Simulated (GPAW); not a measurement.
# BaO (P6_3/mmc) in GPAW: convergence with convergence criteria

Aim: find how far convergence criteria must go before the results for BaO settle, at PBEsol. This setting moves, with any that are tied to it; all else stays.

Program: GPAW 26.7.0. These are calculated values, not measurements. Logs are shortened: lines on timing, memory, paths and dates and some standing lists are left out, and cuts for length are marked. The log counts tension as positive stress, the text compression.

## (1) The structure

Symmetry: P6_3/mmc, No. 194, hexagonal system. Conventional cell: a = 3.819 Å, b = 3.819 Å, c = 6.654 Å, α = 90.00°, β = 90.00°, γ = 120.00°. Ba (site symmetry -6m2) has 6 O at 2.76 Å as nearest neighbours. O (site symmetry -3m) has 6 Ba at 2.76 Å as nearest neighbours.

The cell comes from a database or a generator and needn't be the stable form of this composition.

## (2) With convergence criteria density=0.001 energy=0.01 eigenstates=0.0001

run.py

```python
from ase import Atoms
from ase.dft.bandgap import bandgap
from ase.io import write
from ase.units import GPa
from gpaw import GPAW, PW, setup_paths

setup_paths.insert(0, '.')

atoms = Atoms(['Ba', 'Ba', 'O', 'O'],
              cell=[[3.8186334614, 0.0, 0.0],
                    [-1.9093167307, 3.3070335853, 0.0],
                    [0.0, 0.0, 6.65419919]],
              scaled_positions=[[0.6666666667, 0.3333333333, 0.75],
                                [0.3333333333, 0.6666666667, 0.25],
                                [0.0, 0.0, 0.0],
                                [0.0, 0.0, 0.5]],
              pbc=True)

calc = GPAW(mode=PW(800),
            xc='PBEsol',
            kpts={'size': (5, 5, 3), 'gamma': True},
            occupations={'name': 'fermi-dirac', 'width': 0.05},
            nbands=28,
            convergence={'density': 0.001, 'energy': 0.01, 'eigenstates': 0.0001},
            maxiter=100,
            txt='gpaw.txt')
atoms.calc = calc
energy = atoms.get_potential_energy()
forces = atoms.get_forces()
stress = atoms.get_stress()
calc.write('gs.gpw')
write('result.traj', atoms)
print(f'Energy: {energy:.6f} eV')
print('Forces (eV/A):')
print(forces.round(4))
print('Stress (GPa):', (stress / GPa).round(3))
print('Fermi level:', round(calc.get_fermi_level(), 4), 'eV')
print(f'Gap: {bandgap(calc)[0]:.4f} eV, direct: {bandgap(calc, direct=True)[0]:.4f} eV')
```

Potentials or basis: PAW data sets generated in the run's folder for this functional, pw.

Launch:

```
> gpaw-setup -f PBEsol Ba O
> OMP_NUM_THREADS=1 python run.py
```

Run time: 26 s. Hardware: 1 thread of Arm Neoverse V1, shared host; peak memory 0.2 GiB.

What came out:

```yaml
Free_energy: -25.1720 eV
Pressure: -2.7 GPa
Band_gap_on_the_k_mesh: 2.45 eV, indirect (least direct gap 2.55 eV)
```

## (3) With convergence criteria default

Edit run.py of step 2 so:

```diff
@@ -23,3 +23,2 @@
             nbands=28,
-            convergence={'density': 0.001, 'energy': 0.01, 'eigenstates': 0.0001},
             maxiter=100,
```

Potentials or basis: PAW data sets generated in the run's folder for this functional, pw.

Launch:

```
> gpaw-setup -f PBEsol Ba O
> OMP_NUM_THREADS=1 python run.py
```

Run time: 33 s. Hardware: 1 thread of Arm Neoverse V1, shared host; peak memory 0.2 GiB.

It converged, with:

```yaml
Free_energy: -25.1720 eV
Pressure: -2.7 GPa
Band_gap_on_the_k_mesh: 2.46 eV, indirect (least direct gap 2.56 eV)
```

## (4) With convergence criteria density=1e-05 energy=1e-05

Edit run.py of step 3 so:

```diff
@@ -23,2 +23,3 @@
             nbands=28,
+            convergence={'density': 1e-05, 'energy': 1e-05},
             maxiter=100,
```

Launch:

```
> gpaw-setup -f PBEsol Ba O
> OMP_NUM_THREADS=1 python run.py
```

It took 35 s on 1 thread of Arm Neoverse V1, shared host; peak memory 0.2 GiB.

The run converged. Its results:

* Free energy: -25.1720 eV
* Pressure: -2.7 GPa
* Band gap on the k mesh: 2.46 eV, indirect (least direct gap 2.56 eV)

## (5) With convergence criteria density=1e-05 forces=0.0001

Edit run.py of step 4 so:

```diff
@@ -23,3 +23,3 @@
             nbands=28,
-            convergence={'density': 1e-05, 'energy': 1e-05},
+            convergence={'density': 1e-05, 'forces': 0.0001},
             maxiter=100,
```

Launch:

```
> gpaw-setup -f PBEsol Ba O
> OMP_NUM_THREADS=1 python run.py
```

It took 37 s on 1 thread of Arm Neoverse V1, shared host; peak memory 0.2 GiB.

Results (log left out):

```
Free energy            : -25.1720 eV
Pressure               : -2.7 GPa
Band gap on the k mesh : 2.46 eV, indirect (least direct gap 2.56 eV)
```

## (6) With convergence criteria density=1e-06 energy=1e-06 eigenstates=1e-10

Edit run.py of step 5 so:

```diff
@@ -23,3 +23,3 @@
             nbands=28,
-            convergence={'density': 1e-05, 'forces': 0.0001},
+            convergence={'density': 1e-06, 'energy': 1e-06, 'eigenstates': 1e-10},
             maxiter=100,
```

Potentials or basis: PAW data sets generated in the run's folder for this functional, pw.

Launch:

```
> gpaw-setup -f PBEsol Ba O
> OMP_NUM_THREADS=1 python run.py
```

gpaw.txt:

```text
__  _  _
 | _ |_)|_||  |
 |__||  | ||/\| - 26.7.0

Input parameters:
  mode=PW(ecut=800.0),
  convergence={'density': 1e-06, 'energy': 1e-06, 'eigenstates': 1e-10},
  kpts=MonkhorstPack(size=(5, 5, 3), gamma=True),
  maxiter=100,
  nbands=28,
  occupations=Occupations(name='fermi-dirac', width=0.05),
  xc=XC(name='PBEsol')

Diagonalizing LCAO Hamiltonian
Converting LCAO to pw mode

             Ba

       O
         Ba

       O

Atoms  # Å, Bohr magnetons
|   | symbol |         x |        y |        z |    initial magnetic moments |
|---|--------|-----------|----------|----------|-----------------------------|
| 0 |     Ba |  1.909317 | 1.102345 | 4.990649 | ( 0.0000,  0.0000,  0.0000) |
| 1 |     Ba | -0.000000 | 2.204689 | 1.663550 | ( 0.0000,  0.0000,  0.0000) |
| 2 |      O |  0.000000 | 0.000000 | 0.000000 | ( 0.0000,  0.0000,  0.0000) |
| 3 |      O |  0.000000 | 0.000000 | 3.327100 | ( 0.0000,  0.0000,  0.0000) |

Unit cell  # Å
| periodic |         x |        y |        z |  lengths |     angles |
|----------|-----------|----------|----------|----------|------------|
|      yes |  3.818633 | 0.000000 | 0.000000 | 3.818633 |  90.000000 |
|      yes | -1.909317 | 3.307034 | 0.000000 | 3.818633 |  90.000000 |
|      yes |  0.000000 | 0.000000 | 6.654199 | 6.654199 | 120.000000 |

Number of symmetries: 12
Symmetry operations  # r_c * U_cc + t_c -> r_c
|    | kind |            matrix            |
|----|------|------------------------------|
|  0 |  σ   |  1, 1, 0,  0,-1, 0,  0, 0, 1 |
|  1 |  S6  |  1, 1, 0, -1, 0, 0,  0, 0,-1 |
|  2 |  E   |  1, 0, 0,  0, 1, 0,  0, 0, 1 |
|  3 |  C2  |  1, 0, 0, -1,-1, 0,  0, 0,-1 |
|  4 |  C2  |  0, 1, 0,  1, 0, 0,  0, 0,-1 |
|  5 |  C3  |  0, 1, 0, -1,-1, 0,  0, 0, 1 |
|  6 |  S6  |  0,-1, 0,  1, 1, 0,  0, 0,-1 |
|  7 |  σ   |  0,-1, 0, -1, 0, 0,  0, 0, 1 |
|  8 |  σ   | -1, 0, 0,  1, 1, 0,  0, 0, 1 |
|  9 |  i   | -1, 0, 0,  0,-1, 0,  0, 0,-1 |
| 10 |  C3  | -1,-1, 0,  1, 0, 0,  0, 0, 1 |
| 11 |  C2  | -1,-1, 0,  0, 1, 0,  0, 0,-1 |
[... 124 lines left out ...]
  name: PBEsol with 2 nearest neighbor stencil

convergence criteria:
- Maximum integral of absolute [dens]ity change: 1e-06 electrons / valence electron
- Maximum [total energy] change in last 3 cyles: 1e-06 eV / valence electron
- Maximum integral of absolute [eigenst]ate change: 1e-10 eV^2 / valence electron
maximum number of iterations: 100

SCF iterations
|iter     | |      energy | eigst |  dens |
|---------|-|-------------|-------|-------|
|iter:   1| |  -28.674646 | +0.56 |       |
|iter:   2| |  -27.620730 | -1.65 | -0.90 |
|iter:   3| |  -25.279209 | -1.18 | -0.97 |
|iter:   4| |  -25.190298 | -2.26 | -1.38 |
|iter:   5| |  -25.172346 | -3.06 | -1.61 |
|iter:   6| |  -25.171800 | -4.26 | -2.40 |
|iter:   7| |  -25.172210 | -4.58 | -2.76 |
|iter:   8| |  -25.171965 | -5.07 | -3.02 |
|iter:   9| |  -25.171964 | -6.59 | -3.54 |
|iter:  10| |  -25.171965c| -7.17 | -3.99 |
|iter:  11| |  -25.171965c| -9.16 | -4.74 |
|iter:  12| |  -25.171965c| -9.92 | -5.27 |
|iter:  13| |  -25.171965c|-10.69c| -6.23c|

Converged in 13 steps
Energy contributions relative to reference atoms: (reference = -446449.389927)

Energy contributions:
  Kinetic:          20.748725
  Coulomb:         -16.949518
  Zero:              0.393412
  External:          0.000000
  Xc:              -29.364584
  Entropy:          -0.000000
  Spinorbit:         0.000000
  ----------------------------
  Free energy:     -25.171965
  Extrapolated:    -25.171965

dipole moment: (-10.733217, -18.590478, -18.703277)  # |e|*Ang

Fermi level: 8.251
Eigenvalues  # (at kpt = [0.000, 0.000, 0.000])
| band index |      eig [eV] | occ [0-2] |
|------------|---------------|-----------|
|          0 |       -18.786 |     2.000 |
|        ... |               |           |
|          8 |        -3.235 |     2.000 |
|          9 |        -3.235 |     2.000 |
|         10 |         4.976 |     2.000 |
|         11 |         6.145 |     2.000 |
|         12 |         6.145 |     2.000 |
|         13 |         6.271 |     2.000 |
[... 8 lines left out ...]
|         22 |        13.444 |     0.000 |
|         23 |        14.184 |     0.000 |
|        ... |               |           |
|         27 |        17.451 |     0.000 |

Gap: 2.456 eV
Transition (v -> c):
  (s=0, k=0, n=15, [0.00, 0.00, 0.00]) -> (s=0, k=8, n=16, [0.40, 0.00, 0.00])
Direct/indirect transitions are different
Direct gap: 2.557 eV
Transition at: (s=0, k=8, n=15, [0.40, 0.00, 0.00])

Forces  # eV/Ang
|        x |        y |        z |
|----------|----------|----------|
| -0.00000 | -0.00000 |  0.00000 |  # Ba   0
|  0.00000 |  0.00000 | -0.00000 |  # Ba   1
|  0.00000 | -0.00000 |  0.00000 |  # O    2
| -0.00000 | -0.00000 |  0.00000 |  # O    3

Stress tensor  # eV/Ang^3
|         x |         y |         z |
|-----------|-----------|-----------|
|  0.015799 | -0.000000 |  0.000000 |
| -0.000000 |  0.015799 | -0.000000 |
|  0.000000 | -0.000000 |  0.018097 |

# Writing to gs.gpw (mode='')
```

It took 38 s on 1 thread of Arm Neoverse V1, shared host; peak memory 0.2 GiB.

Results:

```yaml
Free_energy: -25.1720 eV
Pressure: -2.7 GPa
Band_gap_on_the_k_mesh: 2.46 eV, indirect (least direct gap 2.56 eV)
```

## (7) Summary

| convergence criteria | energy less the tightest run, at zero smearing (meV/atom) | largest force (eV/Å) | gap on the mesh (eV) | SCF cycles | CPU time (s) | peak memory (GiB) |
| --- | --- | --- | --- | --- | --- | --- |
| density=0.001 energy=0.01 eigenstates=0.0001 | 0.00 | 0.002 | 2.452 | 8 | 26 | 0.2 |
| default | 0.00 | 0.000 | 2.456 | 11 | 33 | 0.2 |
| density=1e-05 energy=1e-05 | 0.00 | 0.000 | 2.456 | 12 | 34 | 0.2 |
| density=1e-05 forces=0.0001 | 0.00 | 0.000 | 2.456 | 13 | 37 | 0.2 |
| density=1e-06 energy=1e-06 eigenstates=1e-10 | 0.00 | 0.000 | 2.456 | 13 | 38 | 0.2 |

Against the tightest run, the energy stays within 1 meV/atom from density=0.001 energy=0.01 eigenstates=0.0001 on; the largest force stays within 0.005 eV/Å from density=0.001 energy=0.01 eigenstates=0.0001 on; the gap on the mesh stays within 0.01 eV from density=0.001 energy=0.01 eigenstates=0.0001 on. The tightest run that finished is the yardstick and may itself not be fully converged.

Caveats: spin-orbit coupling is left out, which moves the levels of the heavy elements; an odd mesh through Γ misses points on the zone boundary, where band edges often lie.
